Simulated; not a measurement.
**One structure, 3 elements: ZnNi, ZnPd, ZnPt**

Plane-wave DFT with scalar-relativistic PAW potentials, cutoff 420 eV, Γ-centred meshes chosen by cell and gap, Gaussian smearing with energies taken to zero width. Every cell was relaxed (cell and atoms) in a run of its own, within the symmetry of its start. Functional: PBE.

All members share space group P4/mmm and the same sites; only the element on one set of sites changes (Ni, Pd, Pt). Members needn't be the stable form of their composition. Energies over the elements, where given, are against the elements' standard states in the same functional (H₂, N₂, O₂ and halogens uncorrected, Hg as a solid). The first member:

Space group P4/mmm (No. 123). a = 2.713 Å, b = 2.713 Å, c = 3.282 Å, α = 90.00°, β = 90.00°, γ = 90.00°
| atom | site | symmetry | x | y | z |
| --- | --- | --- | --- | --- | --- |
| Zn | 1d | 4/mmm | 0.5000 | 0.5000 | 0.5000 |
| Ni | 1a | 4/mmm | 0.0000 | 0.0000 | 0.0000 |

```tsv
compound	V (Å³/atom)	a (Å)	c (Å)	energy over elements (eV/atom)
ZnNi	12.07	2.713	3.282	-0.251
ZnPt	14.59	2.878	3.524	-0.559
```

Problem. Predict the member with Pd.

Solution. V (Å³/atom) 14.43, a (Å) 2.901, c (Å) 3.430, energy over elements (eV/atom) -0.563. Interpolating linearly in period between Ni and Pt would give 13.33 Å³/atom (7.6 % too small), with -0.405 eV/atom over the elements. Over the whole series the volume grows at each step down the group; all are metallic on the mesh; binding against the elements is strongest for Pd, level with Pt within the noise of separate runs. Pt is hardly larger than Pd here (14.59 against 14.43 Å³/atom), as one expects from the lanthanide contraction and relativistic shrinking of 6s.

Spin-orbit coupling is left out, which matters for the bands of heavy elements. Spin polarisation was left out, and a magnetic state may lie lower.

Timing: 7 timed runs behind this took 4.2 to 96 s of wall time each (median 17 s), on one thread of Arm Neoverse V1 or Intel Xeon Platinum 8488C (Sapphire Rapids), where recorded. Launch command of the longest: `dft run input.yaml --threads 1 --pin off --max-ram 2560MiB --backend cpu --events-out ev --progress --plain --runs-dir out`. Some hosts were shared, so the times are rough. The program was a development build.
